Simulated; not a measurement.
## MgSe: convergence with basis error

Input of the first run (basis error 0.03 eV/atom); the others differ in this setting and in those tied to it:

The input input.yaml:

```yaml
crystal:
  lattice:
    - [0.0, 2.9689276942, 2.9689276942]
    - [2.9689276942, 0.0, 2.9689276942]
    - [2.9689276942, 2.9689276942, 0.0]
  atoms:
    - { symbol: Se, position: [0.75, 0.75, 0.75] }
    - { symbol: Mg, position: [0.0, 0.0, 0.0] }
kpoints:
  mp_grid: { grid: [8, 8, 8] }
scf:
  occupations: { method: fermi_dirac, width: 0.05 }
hamiltonian:
  xc: lda
  pseudopotentials: { kind: all_electron, lapw: { basis_error: 0.03 } }
output:
  forces: true
  stress: true
  eigenvalues: true
```

Potentials or basis: all-electron LAPW, scalar-relativistic.

Command:

```console
$ dft run input.yaml --threads 1 --pin off --max-ram 3072MiB --backend cpu --events-out ev --progress --plain --runs-dir out
```

The cell comes from a database or a generator and needn't be the stable form of this composition.

Hardware: 1 thread of Intel(R) Xeon(R) Platinum 8259CL CPU @ 2.50GHz (Skylake/Cascade Lake), with other jobs on the host.

```
   basis error  energy less the tightest run, at zero smearing (meV/atom)  pressure (GPa)  SCF cycles  CPU time (s)  peak memory (GiB)
  0.03 eV/atom                                                      11.03           -1.44           7           5.3               0.23
  0.01 eV/atom                                                       3.48           -1.53           7           5.6               0.25
 0.003 eV/atom                                                       0.99           -1.56           7           8.4               0.26
 0.001 eV/atom                                                       0.32           -1.57           7            10               0.28
0.0003 eV/atom                                                       0.07           -1.57           7            12               0.31
0.0001 eV/atom                                                       0.00           -1.57           7            20               0.33
```

Against the tightest run, the energy stays within 1 meV/atom from 0.003 eV/atom on; the pressure stays within 0.1 GPa from 0.01 eV/atom on. The tightest run that finished is the yardstick and may itself not be fully converged.
